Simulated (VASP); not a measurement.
# Relaxation of the atoms: k-point mesh in 9 series

VASP 6.6.1, relaxation of the atoms. Wanted: energy within 10 meV/atom; shortest distances from each atom, periodic images included within 0.02 Å.

How a row was found: one setting at a time is tightened, the rest of the input stays as it is, and the loosest value from which all tighter runs agree with the tightest within half of the tolerance is taken.

| Material | Functional | Energy: mesh (spacing, 1/Å) | Shortest distances from each atom, periodic images included: mesh (spacing, 1/Å) |
|---|---|---|---|
| MgO (I4mm) | PBE | 6 × 6 × 6 (0.43) | ≤ 3 × 3 × 3 (≥ 0.86) |
| CdSe (P1) | RPBE | 5 × 5 × 3 (0.34) | 3 × 3 × 2 (0.56) |
| CdSe (P1) | r2SCAN | 5 × 5 × 3 (0.34) | 3 × 3 × 2 (0.56) |
| InSe (P1) | PBE | 5 × 5 × 1 (0.36) | 3 × 3 × 1 (0.60) |
| P (P1) | PBEsol | 6 × 6 × 4 (0.35) | 4 × 4 × 3 (0.50) |
| BaZrO₃ (P1) | PBE | 4 × 4 × 4 (0.37) | 4 × 4 × 4 (0.37) |
| Se (P1) | rSCAN | 4 × 4 × 3 (0.42) | 4 × 4 × 3 (0.42) |
| KTaO₃ (P1) | PBE | 4 × 4 × 4 (0.39) | 5 × 5 × 5 (0.32) |
| SnO₂ (P1) | PBEsol | 3 × 3 × 4 (0.49) | ≤ 2 × 2 × 2 (≥ 0.99) |

A ≤ means that even the loosest run tried was enough; a > means that the value before the tightest run was still off, so the need isn't settled.

The spacing is the largest over the three reciprocal axes, with the factor 2π.

In 6 of the 9 series the energy asks for a tighter value than the shortest distances from each atom, periodic images included, in 1 it is the other way round, and in 2 both need the same.

## The tuned input of one series: Se (P1), relaxation of the atoms

RSCAN; PAW potentials Se (PBE set).

INCAR:
```
SYSTEM = Se
ALGO     = Normal         ! electronic algorithm
EDIFF    = 1E-4           ! SCF threshold, eV
EDIFFG   = -0.05          ! ionic threshold
EFERMI   = MIDGAP       
ENCUT    = 210            ! plane-wave cutoff, eV
GGA_COMPAT= .FALSE.      
IBRION   = 2              ! ionic algorithm
ISIF     = 2              ! what is computed and relaxed
ISMEAR   = 0              ! smearing method
KPAR     = 4            
LASPH    = .TRUE.         ! aspherical terms in the spheres
LCHARG   = .FALSE.        ! write CHGCAR
LMIXTAU  = .TRUE.       
LREAL    = .FALSE.        ! projectors in reciprocal space
LWAVE    = .FALSE.        ! write WAVECAR
METAGGA  = RSCAN          ! meta-GGA
NELM     = 120            ! most SCF steps
NELMIN   = 4            
NSW      = 120            ! ionic steps
PREC     = Normal         ! precision mode
SIGMA    = 0.03           ! smearing width, eV
```

KPOINTS:
```
Automatic mesh
0
Gamma
  4 4 3
  0 0 0
```

POSCAR:
```
Se
1.0
    4.3662000000      0.0000000000      0.0000000000
   -2.1831000000      3.7812401180      0.0000000000
    0.0000000000      0.0000000000      4.9536000000
Se
3
Direct
    0.7475690000      0.7477340000     -0.0064050000
    0.0079800000      0.2465540000      0.6646900000
    0.2205800000     -0.0014050000      0.3385650000
```

Commands:
```
cat potpaw_PBE.64/Se/POTCAR > POTCAR
mpirun -np 4 vasp_std > vasp.out
```

Space groups are those of the cells as run; some cells were distorted on purpose.

Wall-clock times: RPBE relaxation (4 atoms), 21 min on 4 MPI ranks; PBEsol relaxation (2 runs, 4 to 6 atoms), 22 to 26 min each on 2 to 8 MPI ranks; rSCAN relaxation (3 atoms), 27 min on 4 MPI ranks; PBE relaxation (4 runs, 2 to 8 atoms), 4.7 to 84 min each on 2 to 8 MPI ranks; r2SCAN relaxation (4 atoms), 2.6 h on 2 MPI ranks. They ran on various Intel Xeon processors. Each time covers all that its run computed. The hosts were shared with other jobs.
